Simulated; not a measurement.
Input, command and steps of a relaxation.

```yaml
crystal:
  lattice:
    - [6.2604168406, 0.0, 0.0]
    - [-3.1302084203, -5.4216800222, 0.0]
    - [0.0, 0.0, -10.0360866433]
  atoms:
    - { symbol: Mg, position: [0.3333333333, 0.1666666667, 0.5003828871] }
    - { symbol: Al, position: [0.1666666667, 0.3333333333, 0.7503828871] }
    - { symbol: Al, position: [0.6666666667, 0.3333333333, 0.2503828871] }
    - { symbol: Al, position: [0.6666666667, 0.3333333333, 0.7503828871] }
    - { symbol: Al, position: [0.1666666667, 0.8333333333, 0.2503828871] }
    - { symbol: Al, position: [0.1666666667, 0.8333333333, 0.7503828871] }
    - { symbol: Al, position: [0.6666666667, 0.8333333333, 0.2503828871] }
    - { symbol: Al, position: [0.6666666667, 0.8333333333, 0.7503828871] }
    - { symbol: Al, position: [0.8333333333, 0.1666666667, 0.0003828871] }
    - { symbol: Al, position: [0.8333333333, 0.1666666667, 0.5003828871] }
    - { symbol: Al, position: [0.3333333333, 0.1666666667, 0.0003828871] }
    - { symbol: Al, position: [0.8333333333, 0.6666666667, 0.0003828871] }
    - { symbol: Al, position: [0.8333333333, 0.6666666667, 0.5003828871] }
    - { symbol: Al, position: [0.3333333333, 0.6666666667, 0.0003828871] }
    - { symbol: Al, position: [0.3333333333, 0.6666666667, 0.5003828871] }
    - { symbol: "N", position: [0.1666666667, 0.3333333333, 0.0596171129] }
    - { symbol: "N", position: [0.1666666667, 0.3333333333, 0.5596171129] }
    - { symbol: "N", position: [0.6666666667, 0.3333333333, 0.0596171129] }
    - { symbol: "N", position: [0.6666666667, 0.3333333333, 0.5596171129] }
    - { symbol: "N", position: [0.1666666667, 0.8333333333, 0.0596171129] }
    - { symbol: "N", position: [0.1666666667, 0.8333333333, 0.5596171129] }
    - { symbol: "N", position: [0.6666666667, 0.8333333333, 0.0596171129] }
    - { symbol: "N", position: [0.6666666667, 0.8333333333, 0.5596171129] }
    - { symbol: "N", position: [0.8333333333, 0.1666666667, 0.3096171129] }
    - { symbol: "N", position: [0.8333333333, 0.1666666667, 0.8096171129] }
    - { symbol: "N", position: [0.3333333333, 0.1666666667, 0.3096171129] }
    - { symbol: "N", position: [0.3333333333, 0.1666666667, 0.8096171129] }
    - { symbol: "N", position: [0.8333333333, 0.6666666667, 0.3096171129] }
    - { symbol: "N", position: [0.8333333333, 0.6666666667, 0.8096171129] }
    - { symbol: "N", position: [0.3333333333, 0.6666666667, 0.3096171129] }
    - { symbol: "N", position: [0.3333333333, 0.6666666667, 0.8096171129] }
basis:
  ecutwfc: 420
  xc_grid: 2
kpoints:
  mp_grid: { grid: [2, 2, 2], shift: [0.0, 0.0, 0.0] }
hamiltonian:
  xc: pbe
scf:
  occupations: { method: gaussian, width: 0.02 }
output:
  forces: true
  stress: false
  eigenvalues: true
  write_density: true
  write_potential: true
  elf: true
  volumetric_format: npy
relax:
  adjacent_minimum: "off"
  f_tol: 0.02
  max_steps: 60
```

```bash
dft run input.yaml --threads 4 --pin off --max-ram 10240MiB --backend cpu --events-out ev --progress --plain --runs-dir out
```

Computed with DFT PBE, scalar-relativistic, plane waves, PAW.

The cell holds a point defect: Mg after trading places with the vacancy, neutral.

Of 6 frames 6 are shown, positions in Å and forces in eV/Å; the SCF threshold varies from step to step.

```xyz
31
Lattice="6.2604 0.0000 0.0000 -3.1302 -5.4217 0.0000 0.0000 0.0000 -10.0361" Properties=species:S:1:pos:R:3:forces:R:3 pbc="T T T" step=1 free_energy_over_end_meV_per_atom=45.13
Mg    1.5651   -0.9036   -5.0219   -0.3822   -0.2207   -0.1498
Al    0.0000   -1.8072   -7.5309   -0.0282   -0.0163    0.5160
Al    3.1302   -1.8072   -2.5129   -0.0561   -0.8376    0.4972
Al    3.1302   -1.8072   -7.5309    0.0143   -0.1954    0.3228
Al   -1.5651   -4.5181   -2.5129   -0.7535    0.3702    0.4972
Al   -1.5651   -4.5181   -7.5309   -0.1621    0.1101    0.3228
Al    1.5651   -4.5181   -2.5129    0.7977    0.4606    0.6247
Al    1.5651   -4.5181   -7.5309    0.1673    0.0966    0.0013
Al    4.6953   -0.9036   -0.0038   -0.1917    0.1253   -0.8169
Al    4.6953   -0.9036   -5.0219    0.4041   -0.5057   -0.1502
Al    1.5651   -0.9036   -0.0038    0.1744    0.1007   -0.8842
Al    3.1302   -3.6145   -0.0038   -0.0056   -0.0033   -0.2300
Al    3.1302   -3.6145   -5.0219    0.2717    0.1569   -0.0535
Al    0.0000   -3.6145   -0.0038    0.0127   -0.2286   -0.8169
Al    0.0000   -3.6145   -5.0219   -0.2359    0.6028   -0.1502
N     0.0000   -1.8072   -0.5983    0.1220    0.0704    1.4495
N     0.0000   -1.8072   -5.6164   -1.9972   -1.1531   -1.0547
N     3.1302   -1.8072   -0.5983    0.0382    0.0140    0.2688
N     3.1302   -1.8072   -5.6164    2.0008   -1.1619   -0.7400
N    -1.5651   -4.5181   -0.5983    0.0312    0.0260    0.2688
N    -1.5651   -4.5181   -5.6164   -0.0058    2.3137   -0.7400
N     1.5651   -4.5181   -0.5983   -0.0416   -0.0240    0.1907
N     1.5651   -4.5181   -5.6164    0.0045    0.0026   -0.0565
N     4.6953   -0.9036   -3.1073   -1.3649    0.7900   -0.3812
N     4.6953   -0.9036   -8.1254    0.1037   -0.0028   -0.0935
N     1.5651   -0.9036   -3.1073    1.2334    0.7121    1.9216
N     1.5651   -0.9036   -8.1254   -0.1072   -0.0619   -0.0969
N     3.1302   -3.6145   -3.1073   -0.0351   -0.0203    0.0336
N     3.1302   -3.6145   -8.1254   -0.0605   -0.0349   -0.0263
N     0.0000   -3.6145   -3.1073    0.0017   -1.5770   -0.3812
N     0.0000   -3.6145   -8.1254    0.0494    0.0912   -0.0935
31
Lattice="6.2604 0.0000 0.0000 -3.1302 -5.4217 0.0000 0.0000 0.0000 -10.0361" Properties=species:S:1:pos:R:3:forces:R:3 pbc="T T T" step=2 free_energy_over_end_meV_per_atom=12.15
Mg    1.5539   -0.9101   -5.0315   -0.2347   -0.1355    0.0710
Al   -0.0028   -1.8088   -7.5537   -0.0361   -0.0208    0.1990
Al    3.1271   -1.8487   -2.4611   -0.0725    0.0154    0.0089
Al    3.1362   -1.8107   -7.5458    0.0137   -0.1139    0.3278
Al   -1.6026   -4.5000   -2.4611   -0.0229   -0.0705    0.0089
Al   -1.5651   -4.5111   -7.5458   -0.0917    0.0688    0.3278
Al    1.5958   -4.5004   -2.4737    0.0422    0.0244    0.0384
Al    1.5686   -4.5161   -7.5449    0.1010    0.0583    0.0814
Al    4.6893   -0.8887   -0.0130    0.2374   -0.1882   -0.2069
Al    4.6938   -0.9064   -5.0538    0.0892   -0.2787   -0.0800
Al    1.5966   -0.8854   -0.0048   -0.2872   -0.1658   -0.3896
Al    3.1332   -3.6127    0.0098    0.0508    0.0293    0.3439
Al    3.1294   -3.6149   -5.0292    0.1637    0.0945   -0.3159
Al    0.0099   -3.6271   -0.0130   -0.0443    0.2997   -0.2069
Al   -0.0031   -3.6144   -5.0538   -0.1967    0.2166   -0.0800
N     0.0174   -1.7972   -0.4790    0.0376    0.0217    0.6263
N    -0.0442   -1.8328   -5.6613   -0.9639   -0.5565   -0.2892
N     3.1412   -1.8139   -0.5635    0.0945   -0.0059   -0.1595
N     3.1634   -1.8329   -5.6479    1.0460   -0.6391   -0.4645
N    -1.5654   -4.5052   -0.5635    0.0421    0.0848   -0.1595
N    -1.5707   -4.4765   -5.6479   -0.0305    1.2254   -0.4645
N     1.5776   -4.5108   -0.5758   -0.0399   -0.0230   -0.2877
N     1.5667   -4.5171   -5.6362    0.0454    0.0262   -0.0219
N     4.5809   -0.8434   -3.1461   -0.7262    0.4308   -0.0219
N     4.6965   -0.8994   -8.1406   -0.0077    0.0728   -0.0343
N     1.6346   -0.8635   -3.0592    0.7803    0.4505    1.0451
N     1.5684   -0.9017   -8.1301    0.0285    0.0164    0.0220
N     3.1279   -3.6158   -3.1164   -0.0222   -0.0128    0.3671
N     3.1298   -3.6147   -8.1253   -0.0643   -0.0371   -0.2312
N    -0.0051   -3.7437   -3.1461    0.0100   -0.8443   -0.0219
N     0.0042   -3.6155   -8.1406    0.0592   -0.0431   -0.0343
31
Lattice="6.2604 0.0000 0.0000 -3.1302 -5.4217 0.0000 0.0000 0.0000 -10.0361" Properties=species:S:1:pos:R:3:forces:R:3 pbc="T T T" step=3 free_energy_over_end_meV_per_atom=0.35
Mg    1.5376   -0.9195   -5.0219   -0.0312   -0.0180    0.0793
Al   -0.0079   -1.8118   -7.5543    0.0210    0.0121   -0.1386
Al    3.1323   -1.8598   -2.4333    0.0403   -0.0548    0.0943
Al    3.1423   -1.8193   -7.5478   -0.0163    0.0542    0.0168
Al   -1.6096   -4.4900   -2.4333   -0.0273    0.0623    0.0943
Al   -1.5695   -4.5016   -7.5478    0.0388   -0.0412    0.0168
Al    1.6036   -4.4959   -2.4708   -0.0035   -0.0020    0.1250
Al    1.5753   -4.5122   -7.5444   -0.0357   -0.0206    0.0139
Al    4.7096   -0.8858   -0.0142   -0.0186    0.0039    0.1254
Al    4.6746   -0.9146   -5.0783   -0.0894    0.0712   -0.0254
Al    1.6078   -0.8790   -0.0130   -0.0127   -0.0074   -0.0183
Al    3.1412   -3.6081    0.0308    0.0022    0.0013    0.0913
Al    3.1261   -3.6168   -5.0420   -0.0437   -0.0252   -0.0830
Al    0.0226   -3.6110   -0.0142   -0.0059   -0.0180    0.1254
Al   -0.0199   -3.6269   -5.0783    0.0170   -0.1130   -0.0254
N     0.0343   -1.7874   -0.3887    0.0389    0.0224   -0.1203
N    -0.1013   -1.8657   -5.6719    0.0689    0.0398    0.1813
N     3.1630   -1.8144   -0.5569    0.0258   -0.0157   -0.0511
N     3.1957   -1.8699   -5.6811    0.0025   -0.0222   -0.0534
N    -1.5550   -4.4861   -0.5569   -0.0007    0.0302   -0.0511
N    -1.5866   -4.4300   -5.6811   -0.0180    0.0133   -0.0534
N     1.5876   -4.5051   -0.5928   -0.0069   -0.0040   -0.1059
N     1.5641   -4.5186   -5.6462    0.0460    0.0266   -0.0209
N     4.4613   -0.7789   -3.1856   -0.0193    0.0211   -0.0211
N     4.6961   -0.8914   -8.1431   -0.0073    0.0207    0.0131
N     1.7262   -0.8106   -2.9967    0.0104    0.0060   -0.1002
N     1.5739   -0.8985   -8.1251    0.0117    0.0068    0.0846
N     3.1293   -3.6150   -3.1036    0.0206    0.0119   -0.0229
N     3.1267   -3.6165   -8.1337   -0.0300   -0.0173   -0.1634
N    -0.0090   -3.8795   -3.1856    0.0086   -0.0273   -0.0211
N     0.0110   -3.6198   -8.1431    0.0143   -0.0166    0.0131
31
Lattice="6.2604 0.0000 0.0000 -3.1302 -5.4217 0.0000 0.0000 0.0000 -10.0361" Properties=species:S:1:pos:R:3:forces:R:3 pbc="T T T" step=4 free_energy_over_end_meV_per_atom=0.06
Mg    1.5359   -0.9205   -5.0158   -0.0197   -0.0114    0.0311
Al   -0.0064   -1.8109   -7.5531    0.0065    0.0038    0.0035
Al    3.1367   -1.8627   -2.4268    0.0052    0.0061    0.0146
Al    3.1407   -1.8186   -7.5509   -0.0054   -0.0067    0.0149
Al   -1.6099   -4.4847   -2.4268    0.0079    0.0015    0.0146
Al   -1.5697   -4.5033   -7.5509   -0.0085   -0.0013    0.0149
Al    1.6053   -4.4949   -2.4639   -0.0071   -0.0041    0.0300
Al    1.5740   -4.5129   -7.5465    0.0095    0.0055    0.0103
Al    4.7127   -0.8852   -0.0062    0.0315   -0.0212    0.0300
Al    4.6655   -0.9111   -5.0817   -0.0111   -0.0151   -0.0232
Al    1.6101   -0.8776   -0.0152   -0.0339   -0.0196   -0.0020
Al    3.1416   -3.6079    0.0317   -0.0024   -0.0014    0.0238
Al    3.1226   -3.6189   -5.0504    0.0120    0.0069   -0.0103
Al    0.0246   -3.6086   -0.0062   -0.0026    0.0379    0.0300
Al   -0.0214   -3.6366   -5.0817   -0.0187   -0.0021   -0.0232
N     0.0382   -1.7852   -0.3998    0.0085    0.0049   -0.0484
N    -0.1031   -1.8668   -5.6598    0.0305    0.0176    0.0560
N     3.1679   -1.8147   -0.5547   -0.0009    0.0090   -0.0174
N     3.1924   -1.8727   -5.6881   -0.0168    0.0172    0.0110
N    -1.5527   -4.4816   -0.5547    0.0073   -0.0053   -0.0174
N    -1.5907   -4.4315   -5.6881    0.0065   -0.0232    0.0110
N     1.5874   -4.5052   -0.5924   -0.0032   -0.0018   -0.0247
N     1.5645   -4.5184   -5.6523    0.0016    0.0009    0.0120
N     4.4522   -0.7721   -3.1884   -0.0084    0.0135   -0.0251
N     4.6965   -0.8909   -8.1388    0.0020   -0.0091   -0.0191
N     1.7357   -0.8051   -2.9949    0.0167    0.0097   -0.0425
N     1.5743   -0.8983   -8.1226   -0.0075   -0.0043   -0.0170
N     3.1304   -3.6144   -3.1059   -0.0010   -0.0006   -0.0062
N     3.1243   -3.6179   -8.1432    0.0007    0.0004    0.0126
N    -0.0077   -3.8908   -3.1884    0.0074   -0.0140   -0.0251
N     0.0116   -3.6198   -8.1388   -0.0068    0.0063   -0.0191
31
Lattice="6.2604 0.0000 0.0000 -3.1302 -5.4217 0.0000 0.0000 0.0000 -10.0361" Properties=species:S:1:pos:R:3:forces:R:3 pbc="T T T" step=5 free_energy_over_end_meV_per_atom=0.01
Mg    1.5326   -0.9224   -5.0107   -0.0206   -0.0119   -0.0017
Al   -0.0068   -1.8112   -7.5470    0.0006    0.0004   -0.0119
Al    3.1435   -1.8610   -2.4252   -0.0049   -0.0002    0.0174
Al    3.1381   -1.8190   -7.5506   -0.0053    0.0029    0.0071
Al   -1.6051   -4.4797   -2.4252   -0.0027   -0.0042    0.0174
Al   -1.5713   -4.5053   -7.5506   -0.0001   -0.0060    0.0071
Al    1.6094   -4.4925   -2.4610   -0.0146   -0.0084    0.0084
Al    1.5735   -4.5132   -7.5463   -0.0073   -0.0042    0.0005
Al    4.7148   -0.8866   -0.0032    0.0166   -0.0076   -0.0028
Al    4.6599   -0.9122   -5.0852    0.0074   -0.0054   -0.0216
Al    1.6073   -0.8793   -0.0174   -0.0071   -0.0041   -0.0060
Al    3.1418   -3.6078    0.0339   -0.0003   -0.0002    0.0023
Al    3.1211   -3.6197   -5.0520    0.0096    0.0055   -0.0150
Al    0.0245   -3.6061   -0.0032    0.0017    0.0182   -0.0028
Al   -0.0252   -3.6408   -5.0852   -0.0010    0.0091   -0.0216
N     0.0375   -1.7856   -0.4117    0.0048    0.0027   -0.0143
N    -0.1052   -1.8679   -5.6533    0.0128    0.0074    0.0235
N     3.1687   -1.8142   -0.5540   -0.0017   -0.0020   -0.0091
N     3.1859   -1.8726   -5.6885    0.0150   -0.0024    0.0093
N    -1.5519   -4.4812   -0.5540   -0.0026   -0.0005   -0.0091
N    -1.5939   -4.4372   -5.6885    0.0054    0.0142    0.0093
N     1.5871   -4.5053   -0.5910    0.0044    0.0026   -0.0021
N     1.5625   -4.5196   -5.6537    0.0040    0.0023    0.0076
N     4.4512   -0.7660   -3.1927   -0.0026   -0.0044    0.0084
N     4.6969   -0.8930   -8.1376   -0.0117    0.0085   -0.0004
N     1.7511   -0.7963   -2.9974   -0.0070   -0.0040   -0.0032
N     1.5709   -0.9002   -8.1256    0.0082    0.0047    0.0020
N     3.1338   -3.6124   -3.1060    0.0012    0.0007   -0.0031
N     3.1235   -3.6183   -8.1415    0.0011    0.0006   -0.0033
N    -0.0029   -3.8946   -3.1927   -0.0051    0.0000    0.0084
N     0.0100   -3.6184   -8.1376    0.0015   -0.0144   -0.0004
31
Lattice="6.2604 0.0000 0.0000 -3.1302 -5.4217 0.0000 0.0000 0.0000 -10.0361" Properties=species:S:1:pos:R:3:forces:R:3 pbc="T T T" step=6 free_energy_over_end_meV_per_atom=0.00
Mg    1.5339   -0.9216   -5.0097   -0.0077   -0.0045   -0.0033
Al   -0.0061   -1.8108   -7.5480    0.0003    0.0002    0.0076
Al    3.1397   -1.8629   -2.4240    0.0071   -0.0008   -0.0021
Al    3.1383   -1.8185   -7.5502   -0.0002    0.0004    0.0041
Al   -1.6086   -4.4820   -2.4240    0.0029    0.0065   -0.0021
Al   -1.5708   -4.5054   -7.5502    0.0003   -0.0004    0.0041
Al    1.6061   -4.4944   -2.4606    0.0068    0.0039    0.0019
Al    1.5734   -4.5133   -7.5468    0.0007    0.0004    0.0060
Al    4.7166   -0.8870   -0.0043   -0.0032    0.0007    0.0023
Al    4.6619   -0.9114   -5.0860    0.0036   -0.0023    0.0015
Al    1.6083   -0.8787   -0.0182    0.0014    0.0008    0.0047
Al    3.1419   -3.6077    0.0346    0.0014    0.0008   -0.0025
Al    3.1230   -3.6186   -5.0526   -0.0004   -0.0002    0.0017
Al    0.0250   -3.6043   -0.0043   -0.0010   -0.0032    0.0023
Al   -0.0235   -3.6395   -5.0860   -0.0002    0.0042    0.0015
N     0.0395   -1.7844   -0.4148   -0.0045   -0.0026   -0.0077
N    -0.1024   -1.8664   -5.6525   -0.0006   -0.0004    0.0012
N     3.1695   -1.8144   -0.5540   -0.0003   -0.0001    0.0026
N     3.1881   -1.8714   -5.6879   -0.0009   -0.0042   -0.0029
N    -1.5516   -4.4805   -0.5540   -0.0002   -0.0002    0.0026
N    -1.5917   -4.4358   -5.6879   -0.0041    0.0013   -0.0029
N     1.5875   -4.5051   -0.5909   -0.0009   -0.0005   -0.0008
N     1.5644   -4.5185   -5.6536   -0.0021   -0.0012   -0.0010
N     4.4473   -0.7675   -3.1924   -0.0002    0.0024   -0.0046
N     4.6969   -0.8927   -8.1381    0.0037   -0.0010   -0.0034
N     1.7459   -0.7992   -2.9952   -0.0031   -0.0018    0.0007
N     1.5720   -0.8996   -8.1260   -0.0027   -0.0015    0.0014
N     3.1311   -3.6139   -3.1059    0.0008    0.0005   -0.0048
N     3.1238   -3.6181   -8.1410    0.0004    0.0002   -0.0001
N    -0.0061   -3.8973   -3.1924    0.0020   -0.0014   -0.0046
N     0.0102   -3.6186   -8.1381    0.0010    0.0037   -0.0034
```

It took 43 s on 4 threads of Oxide Virtual Turin-like Processor (Zen 5) (shared host), peak memory 1.1 GiB.